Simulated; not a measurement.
# BaO (P6_3/mmc): reference runs

Aim: a first look at BaO with PBE, on the cell as given and on a disturbed one, then over a range of volumes.

Program: an electronic-structure code. These are calculated values, not measurements. Logs are shortened: lines on timing, memory, paths and dates and some standing lists are left out, and cuts for length are marked.

### Step 1. Starting point

Symmetry: P6_3/mmc, No. 194, hexagonal system. Conventional cell: a = 3.819 Å, b = 3.819 Å, c = 6.654 Å, α = 90.00°, β = 90.00°, γ = 120.00°. Ba (site symmetry -6m2) has 6 O at 2.76 Å as nearest neighbours. Around O (site symmetry -3m) lie 6 Ba at 2.76 Å.

The cell comes from a database or a generator and needn't be the stable form of this composition.

### Step 2. Single point, PBE

input.yaml

```yaml
crystal:
  lattice:
    - [3.8186334614, 0.0, 0.0]
    - [-1.9093167307, 3.3070335853, 0.0]
    - [0.0, 0.0, 6.65419919]
  atoms:
    - { symbol: Ba, position: [0.6666666667, 0.3333333333, 0.75] }
    - { symbol: Ba, position: [0.3333333333, 0.6666666667, 0.25] }
    - { symbol: O, position: [0.0, 0.0, 0.0] }
    - { symbol: O, position: [0.0, 0.0, 0.5] }
hamiltonian:
  xc: pbe
  pseudopotentials: { kind: paw }
kpoints:
  mp_grid: { grid: [8, 8, 4] }
scf:
  occupations: { method: fermi_dirac, width: 0.05 }
output:
  forces: true
  stress: true
  eigenvalues: true
```

Potentials or basis: built-in PAW.

Command:

```
$ dft run input.yaml --threads 2 --pin off --max-ram 5120MiB --backend cpu --events-out ev --progress --plain --runs-dir out
```

Standard output:

```text
Warning: RAYON_NUM_THREADS=2 ignored (pool sized by the plan → 2); use --threads N
Engine: dft, x86_64-unknown-linux-gnu
Pseudopotentials: kind: paw
Pseudopotential: Ba, paw, valence charge 10, recommended cutoff 420 eV (normal), Ba.paw
Pseudopotential: O, paw, valence charge 6, recommended cutoff 420 eV (normal), O.paw
Functional definition: PBE
  parameter kappa = 0.804
  parameter beta = 0.06672455060314922
  exchange = pbe_x(kappa = kappa, mu = beta*pi^2/3)
  correlation = pbe_c(beta = beta)
Crystal: 4 atoms, lattice volume = 84.032 Å³
Basis set: ecut = 420 eV, 1631 PW (Γ), exchange–correlation on 54×54×90 points (8 copies of the dense FFT grid, shifted against one another)
Bands: 20, of which v1, the nominal top of the filled ones, is band 16 counted from 1 (15 counted from 0)
Symmetry: 24 space group operations
Space group: P63/mmc (ITA 194), of the structure as read, at distance tolerance 4.4e-5 Å
k-points: 30 of 256
Non-local potential: Ba, projectors of the file, l = 0: 3, l = 1: 2, l = 2: 2, l = 3: 2
Non-local potential: O, projectors of the file, l = 0: 2, l = 1: 2, l = 2: 1
PAW form: soft (Blöchl's): semilocal exchange-correlation on the pseudo side does not see the compensation charge
PAW one-centre angular grid: Ba, 194 points (default); XC on 64 Gauss nodes
PAW one-centre angular grid: O, 110 points (default); XC on 64 Gauss nodes
Initial density: superposition of atomic densities (neutral atoms: chi_scale 0, normalization atom), corrected by the library's trained network
Initial wavefunctions: pseudopotential atomic-orbital guess
Functional: x = pbe(κ = 0.804, μ = 0.2195149727645171), c = pbe(β = 0.06672455060314922)
SCF iter   1: F=—  HF=-13039.001861 eV  |F-HF|=—  |Δ(HF+E_count)|=         —  Δρ=2.79e-3  dr2=4.08e-3  ethr=1.77e-3  ⟨swp⟩=6.6  Hψ=3492  notcnv=0
preconditioner: auto → Resta (q_TF=auto, 2.323 Å⁻¹)  ε∞=4.2  [insulator: Δε(μ)=2.520 eV  Ē_g=11.969 eV  σ=0.050 eV  W_gap=1.00  n_scr=22 (ndim 8)  ℏωp=21.4 eV  f_vac=0.000  D(μ)=0.00/eV (n_scr^D=0)  ε∞_Penn≈4.2]
SCF iter   2: F=—  HF=-13039.002210 eV  |F-HF|=—  |Δ(HF+E_count)|=   3.49e-4  Δρ=1.79e-3  dr2=1.71e-3  ethr=1.28e-5  ⟨swp⟩=2.0  Hψ=1136  notcnv=0
SCF iter   3: F=—  HF=-13039.002068 eV  |F-HF|=—  |Δ(HF+E_count)|=   1.41e-4  Δρ=7.91e-4  dr2=2.23e-4  ethr=5.35e-6  ⟨swp⟩=2.0  Hψ=780  notcnv=0
SCF iter   4: F=—  HF=-13039.002211 eV  |F-HF|=—  |Δ(HF+E_count)|=   1.43e-4  Δρ=1.99e-4  dr2=3.59e-5  ethr=6.98e-7  ⟨swp⟩=2.0  Hψ=994  notcnv=0
SCF iter   5: F=—  HF=-13039.002229 eV  |F-HF|=—  |Δ(HF+E_count)|=   1.73e-5  Δρ=2.72e-5  dr2=7.19e-7  ethr=1.12e-7  ⟨swp⟩=2.0  Hψ=789  notcnv=0
SCF iter   6: F=-13039.002229 eV  HF=-13039.002229 eV  |F-HF|=1.58e-9  |Δ(HF+E_count)|=   6.65e-7  Δρ=5.94e-6  dr2=2.93e-8  ethr=3.13e-10  ⟨swp⟩=7.1  Hψ=3099  notcnv=0
SCF 1 converged in 6 iterations: F = -13039.002229 eV  dr2 = 2.93e-8
SCF converged after 6 iterations
Free energy (F): -13039.002229 eV
Harris-Foulkes:  -13039.002229 eV  (|F-HF|=1.58e-9)
Internal energy: -13039.002229 eV  (E = F + TS)
E sigma→0 (E₀):  -13039.002229 eV
Fermi energy:    10.020905 eV
--- Per-component energies (eV) ---
  E_band       = -25.050917
  E_kinetic    = 689.303240
  E_local      = -1119.957812  (includes V_loc(G=0)·N_el)
  E_nonlocal   = 210.093989
  E_hartree    = 401.050703
  E_xc         = -487.825026
  E_vxc        = -464.957171  (∫ρ·V_xc dr)
  E_paw        = -10766.785358  (= ΣΔE_a)
  E_vpaw       = -141.643213  (= ΣTr[D̂ρ^β])
  E_aug_tail   = 0.004783  (compensation charges beyond the density's cutoff)
  E_ewald      = -1964.886748
  E_smearing   = -0.000000  (= −TS)
  E_closure    = 0.000000  (closes the sum)
  Σ components = -13039.002229   (vs F -13039.002229, Δ=0.00e0)
--- Forces (eV/Å), atoms counted from 1 ---
  atom   1  Ba     0.00000000    -0.00000000     0.00000000
  atom   2  Ba    -0.00000000     0.00000000     0.00000000
  atom   3  O      0.00000000     0.00000000     0.00000000
  atom   4  O      0.00000000     0.00000000     0.00000000
  max |Σ_I F_I| component: 5.78e-19 eV/Å
--- Stress (GPa, compression-positive) ---
       -0.299151      -0.000000       0.000000
        0.000000      -0.299151       0.000000
        0.000000       0.000000      -0.383170
  P = ⅓ Tr σ = -0.3272 GPa (-3.272 kbar)
--- Band table (eV; the first three rows and the last of 30) ---
  k-point 0: bands = ["-17.1346", "-16.9158", "-7.0187", "-6.3012", "-1.6823", "-1.6608", "-1.6608", "-1.6128", "-1.5805", "-1.5805", "6.6938", "7.8092", "7.8092", "7.8861", "7.8861", "8.7482", "11.9254", "12.5724", "12.9576", "13.9786"]
  k-point 1: bands = ["-17.1038", "-16.9492", "-6.9134", "-6.4058", "-1.6817", "-1.6489", "-1.6489", "-1.6317", "-1.5921", "-1.5921", "6.9219", "7.8065", "7.8065", "7.8608", "7.8608", "8.3233", "12.3718", "12.6607", "13.2181", "14.2170"]
  k-point 2: bands = ["-17.0277", "-17.0277", "-6.6593", "-6.6593", "-1.6658", "-1.6658", "-1.6203", "-1.6203", "-1.6203", "-1.6203", "7.5402", "7.5402", "7.8197", "7.8197", "7.8197", "7.8197", "12.7716", "12.7716", "14.3207", "14.3207"]
  k-point 29: bands = ["-16.7939", "-16.7939", "-6.7240", "-6.7240", "-2.8313", "-2.8313", "-2.0758", "-2.0758", "-1.8362", "-1.8362", "7.0062", "7.0062", "7.9014", "7.9014", "8.6202", "8.6202", "13.1637", "13.1637", "14.2410", "14.2410"]
```

Wall time 1.9 s (2 threads of Intel Xeon at 2.70GHz, shared host); peak memory 0.39 GiB.

Results:

```
Free energy            : -13039.0022 eV
Pressure               : -0.3 GPa
Band gap on the k mesh : 2.52 eV, indirect (least direct gap 2.56 eV)
```

Caveat: spin-orbit coupling is left out, which moves the levels of the heavy elements. A k mesh can miss the band edges.

### Step 3. Single point, PBE (atoms moved at random, drawn with an rms of 0.05 Å)

input.yaml

```yaml
crystal:
  lattice:
    - [3.8186334614, 0.0, 0.0]
    - [-1.9093167307, 3.3070335853, 0.0]
    - [0.0, 0.0, 6.65419919]
  atoms:
    - { symbol: Ba, position: [0.66201, 0.314525, 0.746151] }
    - { symbol: Ba, position: [0.321084, 0.64778, 0.24628] }
    - { symbol: O, position: [0.010359, 0.010034, -0.003765] }
    - { symbol: O, position: [0.000464, 0.011163, 0.496164] }
hamiltonian:
  xc: pbe
  pseudopotentials: { kind: paw }
kpoints:
  mp_grid: { grid: [8, 8, 4] }
scf:
  occupations: { method: fermi_dirac, width: 0.05 }
output:
  forces: true
  stress: true
  eigenvalues: true
```

Potentials or basis: built-in PAW.

Command:

```
$ dft run input.yaml --threads 2 --pin off --max-ram 5120MiB --backend cpu --events-out ev --progress --plain --runs-dir out
```

Standard output:

```text
Warning: RAYON_NUM_THREADS=2 ignored (pool sized by the plan → 2); use --threads N
[... 9 set-up lines as earlier in the session ...]
Crystal: 4 atoms, lattice volume = 84.032 Å³
[... 34 lines left out ...]
  E_xc         = -487.865229
  E_vxc        = -465.012031  (∫ρ·V_xc dr)
  E_paw        = -10766.808570  (= ΣΔE_a)
  E_vpaw       = -141.666854  (= ΣTr[D̂ρ^β])
  E_aug_tail   = 0.004782  (compensation charges beyond the density's cutoff)
  E_ewald      = -1964.087756
  E_smearing   = -0.000000  (= −TS)
  E_closure    = -0.000000  (closes the sum)
  Σ components = -13038.984267   (vs F -13038.984267, Δ=0.00e0)
--- Forces (eV/Å), atoms counted from 1 ---
  atom   1  Ba    -0.04901117     0.16398410     0.00986246
  atom   2  Ba     0.03057990     0.18537964    -0.00696226
  atom   3  O     -0.01249660    -0.17070312    -0.00513644
  atom   4  O      0.03092817    -0.17862417     0.00223620
  max |Σ_I F_I| component: 3.65e-5 eV/Å
--- Stress (GPa, compression-positive) ---
       -0.109213       0.045366      -0.064260
        0.045366      -0.144683      -0.004589
       -0.064261      -0.004589      -0.149048
  P = ⅓ Tr σ = -0.1343 GPa (-1.343 kbar)
--- Band table (eV; the first three rows and the last of 132) ---
  k-point 0: bands = ["-17.1306", "-16.9105", "-7.0343", "-6.3107", "-1.6797", "-1.6703", "-1.6544", "-1.6085", "-1.5688", "-1.5641", "6.6940", "7.8004", "7.8209", "7.8573", "7.8938", "8.7378", "11.9150", "12.5358", "12.9620", "13.9772"]
  k-point 1: bands = ["-17.0996", "-16.9441", "-6.9282", "-6.4162", "-1.6881", "-1.6719", "-1.6483", "-1.6089", "-1.5785", "-1.5674", "6.9204", "7.7495", "7.7663", "7.8913", "7.9137", "8.3183", "12.3584", "12.6298", "13.2141", "14.1982"]
  k-point 2: bands = ["-17.0244", "-17.0218", "-6.6749", "-6.6690", "-1.6890", "-1.6868", "-1.6297", "-1.6091", "-1.5950", "-1.5705", "7.5283", "7.5324", "7.7206", "7.7321", "7.9124", "7.9202", "12.7491", "12.7550", "14.2692", "14.2886"]
  k-point 131: bands = ["-16.8113", "-16.8107", "-6.7937", "-6.7238", "-2.6211", "-2.4817", "-2.0180", "-2.0108", "-1.9754", "-1.9524", "7.6045", "7.6332", "7.7119", "7.7494", "7.9747", "8.0127", "12.4014", "12.5782", "14.1432", "14.2360"]
```

Run time: 9.9 s. Hardware: 2 threads of Intel Xeon at 2.70GHz, shared host; peak memory 0.48 GiB.

What came out:

| Item | Value |
| --- | --- |
| Free energy | -13038.9843 eV |
| Pressure | -0.1 GPa |
| Largest force | 0.188 eV/Å |
| Band gap on the k mesh | 2.52 eV, indirect (least direct gap 2.57 eV) |

Forces in eV/Å, atoms in the order of the input:
```
Ba  -0.049  0.164  0.010
Ba   0.031  0.185 -0.007
O   -0.012 -0.171 -0.005
O    0.031 -0.179  0.002
```

Caveat: spin-orbit coupling is left out, which moves the levels of the heavy elements. A k mesh can miss the band edges.

### Step 4. Single point, PBE, 19.75 Å³/atom (volume scaled by 0.94)

input.yaml

```yaml
crystal:
  lattice:
    - [3.7406802931, 0.0, 0.0]
    - [-1.8703401465, 3.2395241612, 0.0]
    - [0.0, 0.0, 6.5183610912]
  atoms:
    - { symbol: Ba, position: [0.6666666667, 0.3333333333, 0.75] }
    - { symbol: Ba, position: [0.3333333333, 0.6666666667, 0.25] }
    - { symbol: O, position: [0.0, 0.0, 0.0] }
    - { symbol: O, position: [0.0, 0.0, 0.5] }
hamiltonian:
  xc: pbe
  pseudopotentials: { kind: paw }
kpoints:
  mp_grid: { grid: [8, 8, 4] }
scf:
  occupations: { method: fermi_dirac, width: 0.05 }
output:
  forces: true
  stress: true
  eigenvalues: true
```

Command:

```
$ dft run input.yaml --threads 2 --pin off --max-ram 5120MiB --backend cpu --events-out ev --progress --plain --runs-dir out
```

Wall time 2.4 s (2 threads of Intel Xeon at 2.70GHz, shared host); peak memory 0.39 GiB.

It converged, with:

* Free energy: -13038.9426 eV
* Pressure: 4.4 GPa
* Band gap on the k mesh: 2.54 eV, direct

Caveat: spin-orbit coupling is left out, which moves the levels of the heavy elements.

### Step 5. Single point, PBE, 20.17 Å³/atom (volume scaled by 0.96)

Edit input.yaml of step 4 so:

```diff
@@ -2,5 +2,5 @@
   lattice:
-    - [3.7406802931, 0.0, 0.0]
-    - [-1.8703401465, 3.2395241612, 0.0]
-    - [0.0, 0.0, 6.5183610912]
+    - [3.76702398, 0.0, 0.0]
+    - [-1.88351199, 3.2623384633, 0.0]
+    - [0.0, 0.0, 6.564266555]
   atoms:
@@ -21 +21,5 @@
   eigenvalues: true
+  write_density: true
+  write_potential: true
+  elf: true
+  volumetric_format: npy
```

Command:

```
$ dft run input.yaml --threads 2 --pin off --max-ram 5120MiB --backend cpu --events-out ev --progress --plain --runs-dir out
```

Run time: 2.8 s. Hardware: 2 threads of Intel Xeon at 2.70GHz, shared host; peak memory 0.39 GiB.

The run converged. Its results:

```
Free energy            : -13038.9793 eV
Pressure               : 2.6 GPa
Band gap on the k mesh : 2.54 eV, indirect (least direct gap 2.55 eV)
```

Caveat: spin-orbit coupling is left out, which moves the levels of the heavy elements.

### Step 6. Single point, PBE, 20.59 Å³/atom (volume scaled by 0.98)

Edit input.yaml of step 5 so:

```diff
@@ -2,5 +2,5 @@
   lattice:
-    - [3.76702398, 0.0, 0.0]
-    - [-1.88351199, 3.2623384633, 0.0]
-    - [0.0, 0.0, 6.564266555]
+    - [3.7930042767, 0.0, 0.0]
+    - [-1.8965021383, 3.2848380603, 0.0]
+    - [0.0, 0.0, 6.6095387894]
   atoms:
@@ -21,5 +21 @@
   eigenvalues: true
-  write_density: true
-  write_potential: true
-  elf: true
-  volumetric_format: npy
```

Potentials or basis: built-in PAW.

Command:

```
$ dft run input.yaml --threads 2 --pin off --max-ram 5120MiB --backend cpu --events-out ev --progress --plain --runs-dir out
```

Wall time 2.4 s (2 threads of Intel Xeon at 2.70GHz, shared host); peak memory 0.39 GiB.

Results (log left out):

```
Free energy            : -13038.9985 eV
Pressure               : 1.1 GPa
Band gap on the k mesh : 2.53 eV, indirect (least direct gap 2.56 eV)
```

Caveat: spin-orbit coupling is left out, which moves the levels of the heavy elements.

### Step 7. Single point, PBE, 21.01 Å³/atom

Edit input.yaml of step 6 so:

```diff
@@ -2,5 +2,5 @@
   lattice:
-    - [3.7930042767, 0.0, 0.0]
-    - [-1.8965021383, 3.2848380603, 0.0]
-    - [0.0, 0.0, 6.6095387894]
+    - [3.8186334614, 0.0, 0.0]
+    - [-1.9093167307, 3.3070335853, 0.0]
+    - [0.0, 0.0, 6.65419919]
   atoms:
```

Command:

```
$ dft run input.yaml --threads 2 --pin off --max-ram 5120MiB --backend cpu --events-out ev --progress --plain --runs-dir out
```

It took 2.5 s on 2 threads of Intel Xeon at 2.70GHz, shared host; peak memory 0.39 GiB.

It converged, with:

```
Free energy            : -13039.0022 eV
Pressure               : -0.3 GPa
Band gap on the k mesh : 2.52 eV, indirect (least direct gap 2.56 eV)
```

Caveat: spin-orbit coupling is left out, which moves the levels of the heavy elements.

### Step 8. Single point, PBE, 21.43 Å³/atom (volume scaled by 1.02)

Edit input.yaml of step 7 so:

```diff
@@ -2,5 +2,5 @@
   lattice:
-    - [3.8186334614, 0.0, 0.0]
-    - [-1.9093167307, 3.3070335853, 0.0]
-    - [0.0, 0.0, 6.65419919]
+    - [3.8439231617, 0.0, 0.0]
+    - [-1.9219615809, 3.3289351082, 0.0]
+    - [0.0, 0.0, 6.6982680186]
   atoms:
@@ -21 +21,5 @@
   eigenvalues: true
+  write_density: true
+  write_potential: true
+  elf: true
+  volumetric_format: npy
```

Command:

```
$ dft run input.yaml --threads 2 --pin off --max-ram 5120MiB --backend cpu --events-out ev --progress --plain --runs-dir out
```

It took 3.3 s on 2 threads of Intel Xeon at 2.70GHz, shared host; peak memory 0.39 GiB.

Results (log left out):

| Property | Result |
| --- | --- |
| Free energy | -13038.9921 eV |
| Pressure | -1.6 GPa |
| Band gap on the k mesh | 2.50 eV, indirect (least direct gap 2.57 eV) |

Caveat: spin-orbit coupling is left out, which moves the levels of the heavy elements.

### Step 9. Single point, PBE, 21.85 Å³/atom (volume scaled by 1.04)

Edit input.yaml of step 8 so:

```diff
@@ -2,5 +2,5 @@
   lattice:
-    - [3.8439231617, 0.0, 0.0]
-    - [-1.9219615809, 3.3289351082, 0.0]
-    - [0.0, 0.0, 6.6982680186]
+    - [3.8688844012, 0.0, 0.0]
+    - [-1.9344422006, 3.3505521757, 0.0]
+    - [0.0, 0.0, 6.7417644842]
   atoms:
@@ -21,5 +21 @@
   eigenvalues: true
-  write_density: true
-  write_potential: true
-  elf: true
-  volumetric_format: npy
```

Potentials or basis: built-in PAW.

Command:

```
$ dft run input.yaml --threads 2 --pin off --max-ram 5120MiB --backend cpu --events-out ev --progress --plain --runs-dir out
```

Run time: 2.7 s. Hardware: 2 threads of Intel Xeon at 2.70GHz, shared host; peak memory 0.39 GiB.

Results (log left out):

| Item | Value |
| --- | --- |
| Free energy | -13038.9695 eV |
| Pressure | -2.7 GPa |
| Band gap on the k mesh | 2.49 eV, indirect (least direct gap 2.57 eV) |

Caveat: spin-orbit coupling is left out, which moves the levels of the heavy elements.

(Continued in part 2 of 2.)
